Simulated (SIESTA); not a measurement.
Sn2Ir:

```
Ir Sn
1.0
     0.00000    3.16900    3.16900
     3.16900    0.00000    3.16900
     3.16900    3.16900    0.00000
Ir Sn
1 2
Direct
  0.00000 0.00000 0.00000
  0.75000 0.75000 0.75000
  0.25000 0.25000 0.25000
```

Base run:

| Item | Value |
| --- | --- |
| Program | SIESTA 5.4.2 |
| Functional | PBE |
| Potentials or basis | PseudoDojo 0.4 standard (PBE files) |
| Basis | DZP (energy shift 0.003 Ry; two zetas on semicore shells) |
| Grid cutoff | 800 Ry |
| Energy shift | 0.003 Ry |
| k mesh | 7 × 7 × 7 |
| Occupations | fermi-dirac, width 0.05 eV |
| Spin | no spin polarisation |

Its results: band gap on the k mesh none (metal or under the smearing width); pressure 7.7 GPa.

Task: The run is repeated on the same cell with these changes: functional from PBE to LDA; potentials or basis from PseudoDojo 0.4 standard (PBE files) to PseudoDojo 0.4 standard (LDA files). What comes out?

Result: Band gap on the k mesh none (metal or under the smearing width); pressure 0.0 GPa.

Caveats: short orbitals over semicore shells can move pressures by several GPa; the valence orbitals were made in a potential fitted to the semicore shell under them, which widens gaps by tenths of an eV or more; the basis of atomic orbitals isn't converged, which shifts pressures, moduli and gaps; spin-orbit coupling is left out, which moves the levels of the heavy elements (some runs).

Wall-clock times with 3 atoms in the input: LDA band structure, 76 s on one thread of Arm Neoverse V2; PBE single point, 99 s on one thread of Intel Xeon Platinum 8488C (Sapphire Rapids). Launch command of the longer: `siesta Sn2Ir.fdf > Sn2Ir.out 2>&1`. The times give a sense of scale, and aren't a controlled comparison. The hosts were shared with other jobs, which can slow a run.
